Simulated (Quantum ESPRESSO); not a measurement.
# Ti (P6_3/mmc) in Quantum ESPRESSO: a series of runs

The runs below take Ti through single point, equation of state, with LDA.

Everything below comes from runs of Quantum ESPRESSO 7.5. Logs are shortened: lines on timing, memory, paths and dates and some standing lists are left out, and cuts for length are marked.

**1. Starting point**

Symmetry: P6_3/mmc, No. 194, hexagonal system. Conventional cell: a = 2.950 Å, b = 2.950 Å, c = 4.680 Å, α = 90.00°, β = 90.00°, γ = 120.00°. Ti (site symmetry -6m2) has 12 Ti at 2.89 to 2.95 Å as nearest neighbours.

**2. Single point, LDA, 16.58 Å³/atom**

Contents of pw.in:

```
&CONTROL
  calculation = 'scf'
  prefix = 'pwscf'
  outdir = './tmp'
  pseudo_dir = './pseudo'
  tstress = .true.
  disk_io = 'nowf'
/
&SYSTEM
  ibrav = 0
  nat = 2
  ntyp = 1
  ecutwfc = 45
  ecutrho = 360
  nbnd = 19
  occupations = 'smearing'
  smearing = 'fd'
  degauss = 0.00367493
/
&ELECTRONS
  conv_thr = 4d-10
  electron_maxstep = 120
  mixing_beta = 0.5
/
ATOMIC_SPECIES
Ti    47.8670 ti_lda_v1.4.uspp.F.UPF
CELL_PARAMETERS angstrom
   2.8897790207    0.0000000000    0.0000000000
  -1.4448895104    2.5026220433    0.0000000000
   0.0000000000    0.0000000000    4.5844629888
ATOMIC_POSITIONS crystal
Ti     0.6666666667    0.3333333333    0.7500000000
Ti     0.3333333333    0.6666666667    0.2500000000
K_POINTS automatic
10 10 6 0 0 0
```

Potentials or basis: GBRV 1.5 LDA.

The run is started by

```console
$ OMP_NUM_THREADS=1 mpirun -n 2 pw.x -nk 2 -in pw.in > pw.out
```

pw.out:

```text
This program is part of the open-source Quantum ESPRESSO suite
     for quantum simulation of materials; please cite
[... 13 lines left out ...]
     --------------------
     sticks:   dense  smooth     PW     G-vecs:    dense   smooth      PW
     Sum         745     367    121                25829     9127    1617

     Using Slab Decomposition

     bravais-lattice index     =            0
     lattice parameter (alat)  =       5.4609  a.u.
     unit-cell volume          =     223.7407 (a.u.)^3
     number of atoms/cell      =            2
     number of atomic types    =            1
     number of electrons       =        24.00
     number of Kohn-Sham states=           19
     kinetic-energy cutoff     =      45.0000  Ry
     charge density cutoff     =     360.0000  Ry
     scf convergence threshold =      4.0E-10
     mixing beta               =       0.5000
     number of iterations used =            8  plain     mixing
     Exchange-correlation=  SLA  PZ   NOGX NOGC
                           (   1   1   0   0   0   0   0)

     celldm(1)=   5.460891  celldm(2)=   0.000000  celldm(3)=   0.000000
     celldm(4)=   0.000000  celldm(5)=   0.000000  celldm(6)=   0.000000

     crystal axes: (cart. coord. in units of alat)
               a(1) = (   1.000000   0.000000   0.000000 )
               a(2) = (  -0.500000   0.866025   0.000000 )
               a(3) = (   0.000000   0.000000   1.586441 )

     reciprocal axes: (cart. coord. in units 2 pi/alat)
               b(1) = (  1.000000  0.577350 -0.000000 )
               b(2) = (  0.000000  1.154701  0.000000 )
               b(3) = (  0.000000 -0.000000  0.630342 )

     PseudoPot. # 1 for Ti read from file:
     ti_lda_v1.4.uspp.F.UPF
     Pseudo is Ultrasoft + core correction, Zval = 12.0
     Generated by new atomic code, or converted to UPF format
     Using radial grid of  851 points,  6 beta functions with:
                l(1) =   0
                l(2) =   0
                l(3) =   1
                l(4) =   1
                l(5) =   2
                l(6) =   2
     Q(r) pseudized with  6 coefficients,  rinner =    1.000   1.000   1.000
                                                       1.000   1.000

     atomic species   valence    mass     pseudopotential
     Ti               12.00    47.86700     Ti( 1.00)

     24 Sym. Ops., with inversion, found (12 have fractional translation)

   Cartesian axes

     site n.     atom                  positions (alat units)
         1        Ti     tau(   1) = (   0.5000000   0.2886751   1.1898305  )
         2        Ti     tau(   2) = (  -0.0000000   0.5773503   0.3966102  )

     number of k points=    56  Fermi-Dirac smearing, width (Ry)=  0.0037
                       cart. coord. in units 2pi/alat
        k(    1) = (   0.0000000   0.0000000   0.0000000), wk =   0.0033333
        k(    2) = (   0.0000000   0.0000000   0.1050570), wk =   0.0066667
        k(    3) = (   0.0000000   0.0000000   0.2101140), wk =   0.0066667
        k(    4) = (   0.0000000   0.0000000  -0.3151709), wk =   0.0033333
        k(    5) = (   0.0000000   0.1154701   0.0000000), wk =   0.0200000
        k(    6) = (   0.0000000   0.1154701   0.1050570), wk =   0.0400000
[... 48 lines left out ...]
        k(   55) = (   0.3000000   0.5196152   0.2101140), wk =   0.0400000
        k(   56) = (   0.3000000   0.5196152  -0.3151709), wk =   0.0200000

     Dense  grid:    25829 G-vectors     FFT dimensions: (  36,  36,  54)

     Smooth grid:     9127 G-vectors     FFT dimensions: (  24,  24,  40)

     Check: negative core charge=   -0.000017

     Initial potential from superposition of free atoms

     starting charge      21.9999, renormalised to      24.0000

     negative rho (up, down):  1.655E-03 0.000E+00
     Starting wfcs are   20 randomized atomic wfcs

     Self-consistent Calculation

     iteration #  1     ecut=    45.00 Ry     beta= 0.50
     Davidson diagonalization with overlap
     ethr =  1.00E-02,  avg # of iterations =  3.5

     negative rho (up, down):  1.788E-03 0.000E+00

     total energy              =    -238.19013367 Ry
     estimated scf accuracy    <       1.18415286 Ry

     iteration #  2     ecut=    45.00 Ry     beta= 0.50
     Davidson diagonalization with overlap
     ethr =  4.93E-03,  avg # of iterations =  2.2

     negative rho (up, down):  1.405E-03 0.000E+00

     total energy              =    -238.47540426 Ry
     estimated scf accuracy    <       0.00568896 Ry

     iteration #  3     ecut=    45.00 Ry     beta= 0.50
     Davidson diagonalization with overlap
     ethr =  2.37E-05,  avg # of iterations =  4.8

     negative rho (up, down):  9.973E-04 0.000E+00

     total energy              =    -238.47682641 Ry
     estimated scf accuracy    <       0.00486562 Ry

     iteration #  4     ecut=    45.00 Ry     beta= 0.50
     Davidson diagonalization with overlap
     ethr =  2.03E-05,  avg # of iterations =  3.4
[... 46 lines left out ...]
     negative rho (up, down):  9.430E-04 0.000E+00

     total energy              =    -238.47903266 Ry
     estimated scf accuracy    <       0.00000001 Ry

     iteration # 10     ecut=    45.00 Ry     beta= 0.50
     Davidson diagonalization with overlap
     ethr =  2.95E-11,  avg # of iterations =  3.9

     negative rho (up, down):  9.429E-04 0.000E+00

     total energy              =    -238.47903267 Ry
     estimated scf accuracy    <          9.9E-09 Ry

     iteration # 11     ecut=    45.00 Ry     beta= 0.50
     Davidson diagonalization with overlap
     ethr =  2.95E-11,  avg # of iterations =  2.7

     negative rho (up, down):  9.429E-04 0.000E+00

     End of self-consistent calculation

          k = 0.0000 0.0000 0.0000 (  1117 PWs)   bands (ev):

   -42.3231 -42.1491 -19.3000 -18.5321 -18.5321 -18.4501 -18.4131 -18.4131
     7.6107  11.0403  14.6141  14.6141  14.7340  14.8178  15.1475  15.1475
    15.5176  15.5176  17.1629

          k = 0.0000 0.0000 0.1051 (  1135 PWs)   bands (ev):

   -42.3117 -42.1609 -19.2454 -18.5242 -18.5242 -18.5096 -18.4211 -18.4211
     7.8544  10.9410  14.4125  14.5126  14.5126  14.5997  15.0168  15.0168
    15.7793  15.7793  17.1733

          k = 0.0000 0.0000 0.2101 (  1152 PWs)   bands (ev):

   -42.2802 -42.1931 -19.0947 -18.6701 -18.5025 -18.5025 -18.4430 -18.4430
     8.5416  10.4581  13.8928  14.2618  14.4308  14.4308  14.7439  14.7439
    16.2942  16.2942  17.0903

          k = 0.0000 0.0000-0.3152 (  1134 PWs)   bands (ev):

   -42.2368 -42.2368 -18.8849 -18.8849 -18.4728 -18.4728 -18.4728 -18.4728
     9.5209   9.5209  13.9157  13.9157  14.5132  14.5132  14.5132  14.5132
    16.7852  16.7852  16.7852

          k = 0.0000 0.1155 0.0000 (  1122 PWs)   bands (ev):

   -42.3107 -42.1441 -19.2738 -18.5863 -18.5500 -18.4692 -18.4612 -18.4201
     7.9033  11.2697  14.1753  14.2481  14.8258  14.9694  15.0958  15.3361
    15.3560  15.3589  17.2487
[... 69 lines left out ...]
   -42.1909 -42.1148 -19.0524 -18.9869 -18.9097 -18.6887 -18.6182 -18.4903
    10.9231  11.7991  12.0282  13.2575  14.3836  14.5687  14.8999  17.0746
    17.2941  17.4044  17.5976

          k = 0.0000 0.4619 0.1051 (  1146 PWs)   bands (ev):

   -42.1858 -42.1199 -19.1209 -18.9711 -18.8729 -18.6756 -18.6006 -18.5038
    10.8810  11.7404  12.2956  13.1078  14.5330  14.6941  14.9442  17.0343
    17.1086  17.3110  17.5429

          k = 0.0000 0.4619 0.2101 (  1142 PWs)   bands (ev):

   -42.1719 -42.1338 -19.1606 -19.0631 -18.7440 -18.6397 -18.5946 -18.5405
    10.9185  11.5258  12.6424  13.1594  14.6275  14.9632  15.1900  16.3784
    17.1958  17.2351  17.4414

          k = 0.0000 0.4619-0.3152 (  1148 PWs)   bands (ev):

   -42.1529 -42.1529 -19.1380 -19.1380 -18.6423 -18.6423 -18.5903 -18.5903
    11.1606  11.1606  13.0164  13.0164  14.9431  14.9431  15.6169  15.6169
    17.3173  17.3173  17.6914

          k = 0.0000-0.5774 0.0000 (  1152 PWs)   bands (ev):

   -42.1722 -42.1157 -19.1076 -18.9585 -18.9309 -18.7041 -18.6586 -18.4993
    11.4555  11.5333  11.8559  13.3331  14.2924  14.4883  15.0691  17.3912
    17.6176  17.6404  18.5098

          k = 0.0000-0.5774 0.1051 (  1142 PWs)   bands (ev):

   -42.1684 -42.1195 -19.1557 -19.0123 -18.8535 -18.6906 -18.6319 -18.5132
    11.1538  11.5700  12.3888  12.9404  14.4535  14.9434  15.0198  17.2213
    17.4733  17.6271  18.1947

          k = 0.0000-0.5774 0.2101 (  1146 PWs)   bands (ev):

   -42.1580 -42.1298 -19.1974 -19.1095 -18.7325 -18.6536 -18.6095 -18.5511
    11.0153  11.4723  12.7086  12.9860  14.8481  14.9194  15.6567  16.4808
    17.4888  17.5901  17.6203

          k = 0.0000-0.5774-0.3152 (  1140 PWs)   bands (ev):

   -42.1439 -42.1439 -19.1812 -19.1812 -18.6421 -18.6421 -18.6026 -18.6026
    11.1687  11.1687  12.9529  12.9529  15.3540  15.3540  15.6339  15.6339
    17.5390  17.5390  17.8836

          k = 0.1000 0.1732 0.0000 (  1134 PWs)   bands (ev):

   -42.2875 -42.1356 -19.2239 -18.6707 -18.6202 -18.5343 -18.4834 -18.4432
     8.4604  11.6661  13.5728  13.7131  14.7678  14.9293  15.2593  15.3199
    15.3328  15.7592  17.3385

          k = 0.1000 0.1732 0.1051 (  1134 PWs)   bands (ev):

   -42.2775 -42.1459 -19.1839 -18.6556 -18.6408 -18.5665 -18.4791 -18.4530
     8.6788  11.6074  13.2901  13.7642  14.6135  14.8436  14.9623  15.4116
    15.7238  15.8701  17.3029

          k = 0.1000 0.1732 0.2101 (  1134 PWs)   bands (ev):

   -42.2499 -42.1740 -19.0731 -18.7567 -18.6152 -18.5612 -18.4997 -18.4791
     9.2988  11.1297  13.1224  13.8728  14.1521  14.6760  14.8725  15.1998
    16.2244  16.3831  17.1216

          k = 0.1000 0.1732-0.3152 (  1134 PWs)   bands (ev):

   -42.2121 -42.2121 -18.9179 -18.9179 -18.5664 -18.5664 -18.5097 -18.5097
    10.2030  10.2030  13.4674  13.4674  14.3217  14.3217  14.9709  14.9709
    16.7340  16.7340  17.0368

          k = 0.1000 0.2887 0.0000 (  1134 PWs)   bands (ev):
[... 145 lines left out ...]
   -42.1450 -42.1231 -19.0042 -18.8928 -18.8391 -18.8313 -18.7330 -18.6982
    12.0050  12.2571  12.4837  12.5405  13.9706  14.2016  15.3272  16.8680
    17.3081  17.3263  19.5213

          k = 0.3000 0.5196 0.1051 (  1145 PWs)   bands (ev):

   -42.1435 -42.1245 -19.0042 -18.9885 -18.8979 -18.7510 -18.6988 -18.6560
    12.0500  12.2839  12.5172  12.6610  13.9652  14.0346  15.2997  16.8443
    16.9672  17.3648  19.7199

          k = 0.3000 0.5196 0.2101 (  1140 PWs)   bands (ev):

   -42.1395 -42.1285 -19.0673 -19.0497 -18.8993 -18.7769 -18.6172 -18.5815
    12.1498  12.2822  12.7022  12.9444  13.7007  13.8770  15.3060  16.1346
    17.0425  17.3872  20.0492

          k = 0.3000 0.5196-0.3152 (  1126 PWs)   bands (ev):

   -42.1339 -42.1339 -19.0876 -19.0876 -18.8408 -18.8408 -18.5663 -18.5663
    12.2357  12.2357  12.9794  12.9794  13.6578  13.6578  15.5475  15.5475
    17.2443  17.2443  20.4364

     the Fermi energy is    13.8276 ev

!    total energy              =    -238.47903267 Ry
     estimated scf accuracy    <          4.9E-11 Ry
     smearing contrib. (-TS)   =      -0.00143367 Ry
     internal energy E=F+TS    =    -238.47759900 Ry

     The total energy is F=E-TS. E is the sum of the following terms:
     one-electron contribution =     -77.34612101 Ry
     hartree contribution      =      47.23733756 Ry
     xc contribution           =     -35.76318498 Ry
     ewald contribution        =    -172.60563057 Ry

     convergence has been achieved in  11 iterations

     Computing stress (Cartesian axis) and pressure

     negative rho (up, down):  9.429E-04 0.000E+00
          total   stress  (Ry/bohr**3)                   (kbar)     P=      -34.59
  -0.00021834  -0.00000000   0.00000000          -32.12       -0.00        0.00
  -0.00000000  -0.00021834   0.00000000           -0.00      -32.12        0.00
   0.00000000  -0.00000000  -0.00026868            0.00       -0.00      -39.52

=------------------------------------------------------------------------------=
   JOB DONE.
=------------------------------------------------------------------------------=
```

It took 11 s on 2 MPI ranks of AMD EPYC 7R43 (Zen 3), shared host; peak memory 0.2 GiB.

What came out:

- Free energy: -3244.6725 eV
- Pressure: -3.5 GPa
- Band gap on the k mesh: none (metal or under the smearing width)

**3. Single point, LDA, 16.93 Å³/atom**

Changes to pw.in since step 2:

```diff
@@ -27,5 +27,5 @@
 CELL_PARAMETERS angstrom
-   2.8897790207    0.0000000000    0.0000000000
-  -1.4448895104    2.5026220433    0.0000000000
-   0.0000000000    0.0000000000    4.5844629888
+   2.9101302477    0.0000000000    0.0000000000
+  -1.4550651239    2.5202467229    0.0000000000
+   0.0000000000    0.0000000000    4.6167490031
 ATOMIC_POSITIONS crystal
```

Potentials or basis: GBRV 1.5 LDA.

The run is started by

```console
$ OMP_NUM_THREADS=1 mpirun -n 2 pw.x -nk 2 -in pw.in > pw.out
```

It took 11 s on 2 MPI ranks of AMD EPYC 7R43 (Zen 3), shared host; peak memory 0.2 GiB.

Results (log left out):

- Free energy: -3244.6523 eV
- Pressure: -5.8 GPa
- Band gap on the k mesh: none (metal or under the smearing width)

**4. Single point, LDA, 17.28 Å³/atom**

Changes to pw.in since step 3:

```diff
@@ -27,5 +27,5 @@
 CELL_PARAMETERS angstrom
-   2.9101302477    0.0000000000    0.0000000000
-  -1.4550651239    2.5202467229    0.0000000000
-   0.0000000000    0.0000000000    4.6167490031
+   2.9302007457    0.0000000000    0.0000000000
+  -1.4651003729    2.5376282840    0.0000000000
+   0.0000000000    0.0000000000    4.6485896576
 ATOMIC_POSITIONS crystal
```

The run is started by

```console
$ OMP_NUM_THREADS=1 mpirun -n 2 pw.x -nk 2 -in pw.in > pw.out
```

It took 11 s on 2 MPI ranks of AMD EPYC 7R43 (Zen 3), shared host; peak memory 0.2 GiB.

Results (log left out):

```yaml
Free_energy: -3244.6223 eV
Pressure: -7.9 GPa
Band_gap_on_the_k_mesh: none (metal or under the smearing width)
```

**5. Single point, LDA, 17.64 Å³/atom**

Changes to pw.in since step 4:

```diff
@@ -27,5 +27,5 @@
 CELL_PARAMETERS angstrom
-   2.9302007457    0.0000000000    0.0000000000
-  -1.4651003729    2.5376282840    0.0000000000
-   0.0000000000    0.0000000000    4.6485896576
+   2.9500000000    0.0000000000    0.0000000000
+  -1.4750000000    2.5547749412    0.0000000000
+   0.0000000000    0.0000000000    4.6800000000
 ATOMIC_POSITIONS crystal
```

The run is started by

```console
$ OMP_NUM_THREADS=1 mpirun -n 2 pw.x -nk 2 -in pw.in > pw.out
```

Run time: 9.4 s. Hardware: 2 MPI ranks of AMD EPYC 7R43 (Zen 3), shared host; peak memory 0.2 GiB.

The run converged. Its results:

```
Free energy            : -3244.5837 eV
Pressure               : -9.7 GPa
Band gap on the k mesh : none (metal or under the smearing width)
```

**6. Single point, LDA, 17.99 Å³/atom**

Changes to pw.in since step 5:

```diff
@@ -27,5 +27,5 @@
 CELL_PARAMETERS angstrom
-   2.9500000000    0.0000000000    0.0000000000
-  -1.4750000000    2.5547749412    0.0000000000
-   0.0000000000    0.0000000000    4.6800000000
+   2.9695369932    0.0000000000    0.0000000000
+  -1.4847684966    2.5716944736    0.0000000000
+   0.0000000000    0.0000000000    4.7109942807
 ATOMIC_POSITIONS crystal
```

Potentials or basis: GBRV 1.5 LDA.

The run is started by

```console
$ OMP_NUM_THREADS=1 mpirun -n 2 pw.x -nk 2 -in pw.in > pw.out
```

Run time: 11 s. Hardware: 2 MPI ranks of AMD EPYC 7R43 (Zen 3), shared host; peak memory 0.22 GiB.

Results (log left out):

| Item | Value |
| --- | --- |
| Free energy | -3244.5371 eV |
| Pressure | -11.5 GPa |
| Band gap on the k mesh | none (metal or under the smearing width) |

**7. Single point, LDA, 18.34 Å³/atom**

Changes to pw.in since step 6:

```diff
@@ -27,5 +27,5 @@
 CELL_PARAMETERS angstrom
-   2.9695369932    0.0000000000    0.0000000000
-  -1.4847684966    2.5716944736    0.0000000000
-   0.0000000000    0.0000000000    4.7109942807
+   2.9888202413    0.0000000000    0.0000000000
+  -1.4944101206    2.5883942563    0.0000000000
+   0.0000000000    0.0000000000    4.7415860099
 ATOMIC_POSITIONS crystal
```

The run is started by

```console
$ OMP_NUM_THREADS=1 mpirun -n 2 pw.x -nk 2 -in pw.in > pw.out
```

It took 9 s on 2 MPI ranks of AMD EPYC 7R43 (Zen 3), shared host; peak memory 0.22 GiB.

The run converged. Its results:

```
Free energy            : -3244.4833 eV
Pressure               : -13.0 GPa
Band gap on the k mesh : none (metal or under the smearing width)
```

**8. Single point, LDA, 18.69 Å³/atom**

Changes to pw.in since step 7:

```diff
@@ -27,5 +27,5 @@
 CELL_PARAMETERS angstrom
-   2.9888202413    0.0000000000    0.0000000000
-  -1.4944101206    2.5883942563    0.0000000000
-   0.0000000000    0.0000000000    4.7415860099
+   3.0078578261    0.0000000000    0.0000000000
+  -1.5039289131    2.6048812885    0.0000000000
+   0.0000000000    0.0000000000    4.7717880089
 ATOMIC_POSITIONS crystal
```

The run is started by

```console
$ OMP_NUM_THREADS=1 mpirun -n 2 pw.x -nk 2 -in pw.in > pw.out
```

Run time: 9.1 s. Hardware: 2 MPI ranks of AMD EPYC 7R43 (Zen 3), shared host; peak memory 0.22 GiB.

Results (log left out):

| Item | Value |
| --- | --- |
| Free energy | -3244.4230 eV |
| Pressure | -14.4 GPa |
| Band gap on the k mesh | none (metal or under the smearing width) |

**9. Equation of state, LDA**

Potentials or basis: GBRV 1.5 LDA.

This step only gathers the single runs of the series.

What came out:

| Quantity | Value |
| --- | --- |
| Equilibrium volume | 16.11 Å³/atom (rough: see the caveat) |
| Bulk modulus at fixed shape and positions | 126 GPa (rough) |

Energy against volume, from the lowest point:
| volume (Å³/atom) | energy (meV/atom) |
| --- | --- |
| 16.577 | 0.00 |
| 16.930 | 10.13 |
| 17.283 | 25.09 |
| 17.636 | 44.42 |
| 17.988 | 67.73 |
| 18.341 | 94.63 |
| 18.694 | 124.76 |

Caveat: the minimum lies near or beyond the end of the volumes run; the cell was scaled at fixed shape and fractional positions, which overstates the stiffness of a crystal with free parameters, most of all of layers and chains.
